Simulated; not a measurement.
Crystal: ZrOs.

```
Os Zr
1.0
     3.26300    0.00000    0.00000
     0.00000    3.26300    0.00000
     0.00000    0.00000    3.26300
Os Zr
1 1
Direct
  0.00000 0.00000 0.00000
  0.50000 0.50000 0.50000
```

- Program: an electronic-structure code
- Task: relaxation of cell and atoms
- Functional: PBEsol
- Dispersion: D4
- Potentials or basis: built-in PAW
- Cutoff: 420 eV (not typed: the program's choice for these potentials)
- k mesh: 8 × 8 × 8
- Occupations: fermi-dirac, width 0.05 eV
- Spin: no spin polarisation

At the start: volume 17.37 Å³/atom.

**Question.** How do energy, volume and symmetry change on relaxing?

**Answer.** It ends after 4 steps and the volume is 16.91 Å³/atom (-2.7 %); space group Pm-3m (No. 221, to 0.05 Å).

The path:
| step | energy change (eV) | largest force (eV/Å) | volume (Å³) |
| --- | --- | --- | --- |
| 1 | 0.0000 | 0.0000 | 34.74 |
| 2 | -0.0168 | 0.0000 | 33.92 |
| 3 | -0.0171 | 0.0000 | 33.82 |
| 4 | -0.0168 | 0.0000 | 33.82 |

Final structure:
```cif
data_structure
_symmetry_space_group_name_H-M 'P 1'
_symmetry_Int_Tables_number 1
_cell_length_a 3.2338
_cell_length_b 3.2338
_cell_length_c 3.2338
_cell_angle_alpha 90.000
_cell_angle_beta 90.000
_cell_angle_gamma 90.000
_cell_volume 33.82
loop_
_atom_site_label
_atom_site_type_symbol
_atom_site_fract_x
_atom_site_fract_y
_atom_site_fract_z
_atom_site_occupancy
Os1 Os 0.00000 0.00000 0.00000 1
Zr1 Zr 0.50000 0.50000 0.50000 1
```

Caveat: the plane-wave basis is chosen anew once the cell has moved, so the energies of steps on either side of that aren't comparable; pairwise dispersion overbinds metals, which lowers pressure and volume; the PAW data sets come from PBE, with cores solved anew for the run's functional, which leaves a small shift of forces and pressure.

Run time: the PBEsol+D4 cell relaxation behind this (2 atoms in its input) took 4 s on 2 threads of Arm Neoverse V2, with a peak memory of 0.33 GiB. Launch command: `dft run input.yaml --threads 2 --pin off --max-ram 5632MiB --backend cpu --events-out ev --progress --plain --runs-dir out`. The host was shared, so the time is rough. The program was a development build.
